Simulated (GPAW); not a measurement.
# TiRu (Pm-3m) in GPAW: notebook

The runs below take TiRu through phonons, with PBE+D4, PBE+D3(BJ)+ATM, PBE+D3(op).

Everything below comes from runs of GPAW 26.7.0. Logs are shortened: lines on timing, memory, paths and dates and some standing lists are left out, and cuts for length are marked. The log counts tension as positive stress, the text compression.

## (1) The structure

Symmetry: Pm-3m, No. 221, cubic system. The conventional cell has a = 3.067 Å, b = 3.067 Å, c = 3.067 Å, α = 90.00°, β = 90.00°, γ = 90.00°. Ru (site symmetry m-3m) is surrounded by 8 Ti at 2.66 Å. Ti (site symmetry m-3m) is surrounded by 8 Ru at 2.66 Å.

## (2) Phonons, PBE+D4

The input, run.py:

```python
import json
import numpy as np
from ase import Atoms
from ase.calculators.mixing import SumCalculator
from ase.constraints import FixSymmetry
from ase.filters import FrechetCellFilter
from ase.io import read, write
from ase.optimize import BFGS
from dftd4.ase import DFTD4
from phonopy import Phonopy
from phonopy.structure.atoms import PhonopyAtoms
from gpaw import GPAW, PW

atoms = read('TiRu.xyz')

calc = GPAW(mode=PW(600),
            xc='PBE',
            kpts={'size': (9, 9, 9), 'gamma': True},
            occupations={'name': 'fermi-dirac', 'width': 0.05},
            nbands=27,
            convergence={'density': 1e-06, 'eigenstates': 1e-09},
            maxiter=150,
            txt='gpaw.txt')
atoms.calc = SumCalculator([calc, DFTD4(method='pbe')])
atoms.set_constraint(FixSymmetry(atoms))
BFGS(FrechetCellFilter(atoms), trajectory='relax.traj', logfile='-').run(fmax=0.005, steps=40)
atoms.set_constraint()
energy = atoms.get_potential_energy()
forces = atoms.get_forces()
stress = atoms.get_stress()
calc.write('gs.gpw')
write('result.traj', atoms)
print('Cell:', atoms.cell.cellpar().round(4))
print(atoms.get_scaled_positions().round(5))

def force_constants(scale):
    unit = PhonopyAtoms(symbols=atoms.get_chemical_symbols(), cell=atoms.cell[:] * scale**(1 / 3),
                        scaled_positions=atoms.get_scaled_positions())
    ph = Phonopy(unit, supercell_matrix=np.diag([1, 1, 1]), primitive_matrix=np.eye(3), symprec=1e-4)
    ph.generate_displacements(distance=0.03)
    forces = []
    for i, sc in enumerate(ph.supercells_with_displacements):
        a = Atoms(sc.symbols, cell=sc.cell, scaled_positions=sc.scaled_positions, pbc=True)
        c = GPAW(mode=PW(510),
                 xc='PBE',
                 kpts={'size': (9, 9, 9), 'gamma': True},
                 occupations={'name': 'fermi-dirac', 'width': 0.05},
                 nbands=27,
                 convergence={'density': 1e-06, 'eigenstates': 1e-09},
                 maxiter=150,
                 txt=f'disp-{scale:.3f}-{i:02d}.txt')
        a.calc = SumCalculator([c, DFTD4(method='pbe')])
        f = a.get_forces()
        forces.append(f - f.mean(axis=0))
        print(f'displacement {i}: drift', f.mean(axis=0).round(5), flush=True)
    ph.forces = forces
    ph.produce_force_constants()
    ph.symmetrize_force_constants()
    return ph

qpoints = [[0.0, 0.0, 0.0]]
results = {}
for scale in [1.0]:
    ph = force_constants(scale)
    ph.run_qpoints(qpoints)
    nu = ph.qpoints.frequencies * 33.35641  # THz to cm^-1
    results[f'{scale:.3f}'] = nu.tolist()
    for qp, f in zip(qpoints, nu):
        print(scale, np.round(qp, 4), f.round(2))
json.dump(results, open('phonons.json', 'w'))
```

The input, TiRu.xyz:

```xyz
2
Lattice="3.0670000000 0.0000000000 0.0000000000 0.0000000000 3.0670000000 0.0000000000 0.0000000000 0.0000000000 3.0670000000" Properties=species:S:1:pos:R:3 pbc="T T T"
Ru     0.0000000000      0.0000000000      0.0000000000
Ti     1.5335000000      1.5335000000      1.5335000000
```

Potentials or basis: GPAW PAW data sets (gpaw-data 1.2.1), pw.

Run with:

```sh
$ OMP_NUM_THREADS=1 python run.py
```

gpaw.txt:

```text
__  _  _
 | _ |_)|_||  |
 |__||  | ||/\| - 26.7.0

Input parameters:
  mode=PW(ecut=600.0),
  convergence={'density': 1e-06, 'eigenstates': 1e-09},
  kpts=MonkhorstPack(size=(9, 9, 9), gamma=True),
  maxiter=150,
  nbands=27,
  occupations=Occupations(name='fermi-dirac', width=0.05),
  xc=XC(name='PBE')

Diagonalizing LCAO Hamiltonian
Converting LCAO to pw mode
   .-------.
  /|       |
 * |       |
 | |  Ti   |
 | .-------.
 |/       /
 Ru------*

Atoms  # Å, Bohr magnetons
|   | symbol |        x |        y |        z |    initial magnetic moments |
|---|--------|----------|----------|----------|-----------------------------|
| 0 |     Ru | 0.000000 | 0.000000 | 0.000000 | ( 0.0000,  0.0000,  0.0000) |
| 1 |     Ti | 1.533500 | 1.533500 | 1.533500 | ( 0.0000,  0.0000,  0.0000) |

Unit cell  # Å
| periodic |        x |        y |        z |  lengths |    angles |
|----------|----------|----------|----------|----------|-----------|
|      yes | 3.067000 | 0.000000 | 0.000000 | 3.067000 | 90.000000 |
|      yes | 0.000000 | 3.067000 | 0.000000 | 3.067000 | 90.000000 |
|      yes | 0.000000 | 0.000000 | 3.067000 | 3.067000 | 90.000000 |

Number of symmetries: 48
Symmetry operations  # r_c * U_cc + t_c -> r_c
|    | kind |            matrix            |
|----|------|------------------------------|
|  0 |  E   |  1, 0, 0,  0, 1, 0,  0, 0, 1 |
|  1 |  σ   |  1, 0, 0,  0, 1, 0,  0, 0,-1 |
|  2 |  σ   |  1, 0, 0,  0, 0, 1,  0, 1, 0 |
|  3 |  C4  |  1, 0, 0,  0, 0, 1,  0,-1, 0 |
|  4 |  C4  |  1, 0, 0,  0, 0,-1,  0, 1, 0 |
|  5 |  σ   |  1, 0, 0,  0, 0,-1,  0,-1, 0 |
|  6 |  σ   |  1, 0, 0,  0,-1, 0,  0, 0, 1 |
|  7 |  C2  |  1, 0, 0,  0,-1, 0,  0, 0,-1 |
|  8 |  σ   |  0, 1, 0,  1, 0, 0,  0, 0, 1 |
|  9 |  C2  |  0, 1, 0,  1, 0, 0,  0, 0,-1 |
| 10 |  C3  |  0, 1, 0,  0, 0, 1,  1, 0, 0 |
| 11 |  S6  |  0, 1, 0,  0, 0, 1, -1, 0, 0 |
| 12 |  S6  |  0, 1, 0,  0, 0,-1,  1, 0, 0 |
| 13 |  C3  |  0, 1, 0,  0, 0,-1, -1, 0, 0 |
| 14 |  C4  |  0, 1, 0, -1, 0, 0,  0, 0, 1 |
| 15 |  S4  |  0, 1, 0, -1, 0, 0,  0, 0,-1 |
| 16 |  C3  |  0, 0, 1,  1, 0, 0,  0, 1, 0 |
| 17 |  S6  |  0, 0, 1,  1, 0, 0,  0,-1, 0 |
| 18 |  σ   |  0, 0, 1,  0, 1, 0,  1, 0, 0 |
| 19 |  C4  |  0, 0, 1,  0, 1, 0, -1, 0, 0 |
| 20 |  C2  |  0, 0, 1,  0,-1, 0,  1, 0, 0 |
| 21 |  S4  |  0, 0, 1,  0,-1, 0, -1, 0, 0 |
[... 159 lines left out ...]
SCF iterations
|iter     | |      energy | eigst |  dens |
|---------|-|-------------|-------|-------|
|iter:   1| |  -19.158471 | +0.13 |       |
|iter:   2| |  -18.586390 | -2.42 | -1.05 |
|iter:   3| |  -17.786299 | -1.96 | -1.13 |
|iter:   4| |  -17.595590 | -2.17 | -1.44 |
|iter:   5| |  -17.596866 | -4.13 | -2.03 |
|iter:   6| |  -17.598156c| -3.68 | -2.22 |
|iter:   7| |  -17.598184c| -5.94 | -3.56 |
|iter:   8| |  -17.598183c| -6.83 | -3.77 |
|iter:   9| |  -17.598185c| -8.05 | -4.47 |
|iter:  10| |  -17.598185c|-10.03c| -5.36 |
|iter:  11| |  -17.598185c| -9.48c| -5.76 |
|iter:  12| |  -17.598185c|-10.70c| -7.21c|

Converged in 12 steps
Energy contributions relative to reference atoms: (reference = -146469.139265)

Energy contributions:
  Kinetic:           5.099601
  Coulomb:          -9.122502
  Zero:             -0.077443
  External:          0.000000
  Xc:              -13.496489
  Entropy:          -0.002702
  Spinorbit:         0.000000
  ----------------------------
  Free energy:     -17.599535
  Extrapolated:    -17.598185

dipole moment: (-10.700482, -10.700482, -10.700482)  # |e|*Ang
[... 26 lines left out ...]
No gap
No difference between direct/indirect transitions

Stress tensor  # eV/Ang^3
|         x |         y |         z |
|-----------|-----------|-----------|
| -0.019311 |  0.000000 |  0.000000 |
|  0.000000 | -0.019311 |  0.000000 |
|  0.000000 |  0.000000 | -0.019311 |

Forces  # eV/Ang
|        x |        y |       z |
|----------|----------|---------|
| -0.00000 | -0.00000 | 0.00000 |  # Ru   0
|  0.00000 |  0.00000 | 0.00000 |  # Ti   1

Interpolating wave functions to new cell

            Ti

       Ru

Atoms  # Å, Bohr magnetons
|   | symbol |        x |        y |        z |    initial magnetic moments |
|---|--------|----------|----------|----------|-----------------------------|
| 0 |     Ru | 0.000000 | 0.000000 | 0.000000 | ( 0.0000,  0.0000,  0.0000) |
| 1 |     Ti | 1.532708 | 1.532708 | 1.532708 | ( 0.0000,  0.0000,  0.0000) |

Unit cell  # Å
| periodic |        x |        y |        z |  lengths |    angles |
|----------|----------|----------|----------|----------|-----------|
|      yes | 3.065415 | 0.000000 | 0.000000 | 3.065415 | 90.000000 |
|      yes | 0.000000 | 3.065415 | 0.000000 | 3.065415 | 90.000000 |
|      yes | 0.000000 | 0.000000 | 3.065415 | 3.065415 | 90.000000 |

Number of symmetries: 48
Symmetry operations  # r_c * U_cc + t_c -> r_c
|    | kind |            matrix            |
|----|------|------------------------------|
|  0 |  E   |  1, 0, 0,  0, 1, 0,  0, 0, 1 |
|  1 |  σ   |  1, 0, 0,  0, 1, 0,  0, 0,-1 |
|  2 |  σ   |  1, 0, 0,  0, 0, 1,  0, 1, 0 |
|  3 |  C4  |  1, 0, 0,  0, 0, 1,  0,-1, 0 |
|  4 |  C4  |  1, 0, 0,  0, 0,-1,  0, 1, 0 |
|  5 |  σ   |  1, 0, 0,  0, 0,-1,  0,-1, 0 |
|  6 |  σ   |  1, 0, 0,  0,-1, 0,  0, 0, 1 |
|  7 |  C2  |  1, 0, 0,  0,-1, 0,  0, 0,-1 |
|  8 |  σ   |  0, 1, 0,  1, 0, 0,  0, 0, 1 |
|  9 |  C2  |  0, 1, 0,  1, 0, 0,  0, 0,-1 |
| 10 |  C3  |  0, 1, 0,  0, 0, 1,  1, 0, 0 |
| 11 |  S6  |  0, 1, 0,  0, 0, 1, -1, 0, 0 |
| 12 |  S6  |  0, 1, 0,  0, 0,-1,  1, 0, 0 |
| 13 |  C3  |  0, 1, 0,  0, 0,-1, -1, 0, 0 |
| 14 |  C4  |  0, 1, 0, -1, 0, 0,  0, 0, 1 |
| 15 |  S4  |  0, 1, 0, -1, 0, 0,  0, 0,-1 |
| 16 |  C3  |  0, 0, 1,  1, 0, 0,  0, 1, 0 |
| 17 |  S6  |  0, 0, 1,  1, 0, 0,  0,-1, 0 |
| 18 |  σ   |  0, 0, 1,  0, 1, 0,  1, 0, 0 |
| 19 |  C4  |  0, 0, 1,  0, 1, 0, -1, 0, 0 |
| 20 |  C2  |  0, 0, 1,  0,-1, 0,  1, 0, 0 |
| 21 |  S4  |  0, 0, 1,  0,-1, 0, -1, 0, 0 |
[... 153 lines left out ...]
convergence criteria:
- Maximum integral of absolute [dens]ity change: 1e-06 electrons / valence electron
- Maximum integral of absolute [eigenst]ate change: 1e-09 eV^2 / valence electron
- Maximum [total energy] change in last 3 cyles: 0.0005 eV / valence electron
maximum number of iterations: 150

SCF iterations
|iter     | |      energy | eigst |  dens |
|---------|-|-------------|-------|-------|
|iter:   1| |  -17.597306 | -3.88 |       |
|iter:   2| |  -17.597238 | -6.32 | -2.96 |
|iter:   3| |  -17.597135c| -5.92 | -3.07 |
|iter:   4| |  -17.597104c| -5.97 | -3.37 |
|iter:   5| |  -17.597108c| -7.82 | -4.02 |
|iter:   6| |  -17.597108c| -7.38 | -4.12 |
|iter:   7| |  -17.597108c| -9.64c| -5.09 |
|iter:   8| |  -17.597108c|-10.15c| -5.30 |
|iter:   9| |  -17.597108c|-11.68c| -6.71c|

Converged in 9 steps
Energy contributions relative to reference atoms: (reference = -146469.139265)

Energy contributions:
  Kinetic:           5.322078
  Coulomb:          -9.298169
  Zero:             -0.077836
  External:          0.000000
  Xc:              -13.541823
  Entropy:          -0.002715
  Spinorbit:         0.000000
  ----------------------------
  Free energy:     -17.598465
  Extrapolated:    -17.597108

dipole moment: (-10.694999, -10.694999, -10.694999)  # |e|*Ang
[... 26 lines left out ...]
No gap
No difference between direct/indirect transitions

Stress tensor  # eV/Ang^3
|         x |         y |         z |
|-----------|-----------|-----------|
| -0.021540 |  0.000000 |  0.000000 |
|  0.000000 | -0.021540 |  0.000000 |
|  0.000000 |  0.000000 | -0.021540 |

Forces  # eV/Ang
|       x |       y |       z |
|---------|---------|---------|
| 0.00000 | 0.00000 | 0.00000 |  # Ru   0
| 0.00000 | 0.00000 | 0.00000 |  # Ti   1

Interpolating wave functions to new cell

            Ti

       Ru

Atoms  # Å, Bohr magnetons
|   | symbol |        x |        y |        z |    initial magnetic moments |
|---|--------|----------|----------|----------|-----------------------------|
| 0 |     Ru | 0.000000 | 0.000000 | 0.000000 | ( 0.0000,  0.0000,  0.0000) |
| 1 |     Ti | 1.531662 | 1.531662 | 1.531662 | ( 0.0000,  0.0000,  0.0000) |

Unit cell  # Å
| periodic |        x |        y |         z |  lengths |    angles |
|----------|----------|----------|-----------|----------|-----------|
|      yes | 3.063325 | 0.000000 | -0.000000 | 3.063325 | 90.000000 |
|      yes | 0.000000 | 3.063325 |  0.000000 | 3.063325 | 90.000000 |
|      yes | 0.000000 | 0.000000 |  3.063325 | 3.063325 | 90.000000 |

Number of symmetries: 48
Symmetry operations  # r_c * U_cc + t_c -> r_c
|    | kind |            matrix            |
|----|------|------------------------------|
|  0 |  E   |  1, 0, 0,  0, 1, 0,  0, 0, 1 |
|  1 |  σ   |  1, 0, 0,  0, 1, 0,  0, 0,-1 |
|  2 |  σ   |  1, 0, 0,  0, 0, 1,  0, 1, 0 |
|  3 |  C4  |  1, 0, 0,  0, 0, 1,  0,-1, 0 |
|  4 |  C4  |  1, 0, 0,  0, 0,-1,  0, 1, 0 |
|  5 |  σ   |  1, 0, 0,  0, 0,-1,  0,-1, 0 |
|  6 |  σ   |  1, 0, 0,  0,-1, 0,  0, 0, 1 |
|  7 |  C2  |  1, 0, 0,  0,-1, 0,  0, 0,-1 |
|  8 |  σ   |  0, 1, 0,  1, 0, 0,  0, 0, 1 |
|  9 |  C2  |  0, 1, 0,  1, 0, 0,  0, 0,-1 |
| 10 |  C3  |  0, 1, 0,  0, 0, 1,  1, 0, 0 |
| 11 |  S6  |  0, 1, 0,  0, 0, 1, -1, 0, 0 |
| 12 |  S6  |  0, 1, 0,  0, 0,-1,  1, 0, 0 |
| 13 |  C3  |  0, 1, 0,  0, 0,-1, -1, 0, 0 |
| 14 |  C4  |  0, 1, 0, -1, 0, 0,  0, 0, 1 |
| 15 |  S4  |  0, 1, 0, -1, 0, 0,  0, 0,-1 |
| 16 |  C3  |  0, 0, 1,  1, 0, 0,  0, 1, 0 |
| 17 |  S6  |  0, 0, 1,  1, 0, 0,  0,-1, 0 |
| 18 |  σ   |  0, 0, 1,  0, 1, 0,  1, 0, 0 |
| 19 |  C4  |  0, 0, 1,  0, 1, 0, -1, 0, 0 |
| 20 |  C2  |  0, 0, 1,  0,-1, 0,  1, 0, 0 |
| 21 |  S4  |  0, 0, 1,  0,-1, 0, -1, 0, 0 |
[... 214 lines left out ...]
No gap
No difference between direct/indirect transitions

Stress tensor  # eV/Ang^3
|         x |         y |         z |
|-----------|-----------|-----------|
| -0.024505 |  0.000000 |  0.000000 |
|  0.000000 | -0.024505 |  0.000000 |
|  0.000000 |  0.000000 | -0.024505 |

Forces  # eV/Ang
|        x |        y |        z |
|----------|----------|----------|
|  0.00000 |  0.00000 |  0.00000 |  # Ru   0
| -0.00000 | -0.00000 | -0.00000 |  # Ti   1

# Writing to gs.gpw (mode='')
```

Run time: 90 s. Hardware: 1 thread of Arm Neoverse V2, shared host; peak memory 0.29 GiB.

Results:

| Property | Result |
| --- | --- |
| Free energy | -18.3189 eV |
| Relaxed volume | 14.37 Å³/atom |
| Relaxed cell | a = 3.063 Å, b = 3.063 Å, c = 3.063 Å, α = 90.00°, β = 90.00°, γ = 90.00° |
| Space group after relaxing (to 0.05 Å) | Pm-3m (No. 221) |
| Pressure after relaxing | 0.0 GPa |
| Band gap on the k mesh | none (metal or under the smearing width) |
| Highest phonon frequency at Γ | 224 cm⁻¹ |
| Dispersion energy per atom | -0.361 eV |

Final structure:
```
Ru Ti
1.0
     3.06332    0.00000    0.00000
     0.00000    3.06332    0.00000
     0.00000    0.00000    3.06332
Ru Ti
1 1
Direct
  0.00000 0.00000 0.00000
  0.50000 0.50000 0.50000
```

Phonon frequencies in cm⁻¹ (negative: imaginary):
```tsv
q point	frequencies
(0.000, 0.000, 0.000)	0 0 0 224 224 224
```

Caveat: the cutoff is short for stress and forces, so pressures can be off by a GPa or more; pairwise dispersion overbinds metals, which lowers pressure and volume.

(Part 1 of 2 ends here.)
